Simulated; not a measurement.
Crystal: NiPt.

```
CELL_PARAMETERS angstrom
2.70994 0.00000 0.00000
0.00000 2.70994 0.00000
0.00000 0.00000 3.57832
ATOMIC_POSITIONS crystal
Pt 0.00000 0.00000 0.00000
Ni 0.50000 0.50000 0.50000
```

The cell comes from a database or a generator and needn't be the stable form of this composition.

- Program: an electronic-structure code
- Task: single point
- Functional: PBE
- Potentials or basis: built-in PAW
- Cutoff: 420 eV (not typed: the program's choice for these potentials)
- k mesh: 10 × 10 × 8
- Occupations: fermi-dirac, width 0.05 eV
- Spin: collinear spin, ferromagnetic start
- Starting moments: [0.0, 1.0] μB

On this cell: pressure 4.8 GPa; largest force under 0.003 eV/Å; net moment 1.11 μB per cell; site moments Pt +0.37; Ni +0.77 μB; band gap on the k mesh none (metal or under the smearing width).

The same run follows on a disturbed copy (atoms moved at random, drawn with an rms of 0.05 Å):

```
Pt Ni
1.0
     2.70994    0.00000    0.00000
     0.00000    2.70994    0.00000
     0.00000    0.00000    3.57832
Pt Ni
1 1
Cartesian
  -0.0156 0.0313 0.0355
  1.3395 1.3297 1.8223
```

**Question.** What does the disturbed cell give?

**Answer.** The energy (extrapolated to zero smearing) moves by +4.5 meV/atom; pressure 5.1 GPa; largest force 0.315 eV/Å; net moment 1.11 μB per cell; site moments Pt +0.37; Ni +0.77 μB; band gap on the k mesh none (metal or under the smearing width).

Forces in eV/Å, atoms in the order of the input:
```
Pt   0.001 -0.315 -0.023
Ni  -0.001  0.315  0.023
```

Stress tensor (GPa, compression positive):
```
5.07 0.00 0.00
0.00 4.88 0.02
0.00 0.02 5.22
```

Cost: of two timed runs behind this (PBE single point; inputs of 2 atoms), the shorter took 13 s of wall time and the longer 64 s, on 2 threads of Intel Xeon at 2.7 GHz. Launch command: `dft run input.yaml --threads 2 --pin off --max-ram 5120MiB --backend cpu --events-out ev --progress --plain --runs-dir out`. The hosts were shared with other jobs. The program was a development build.
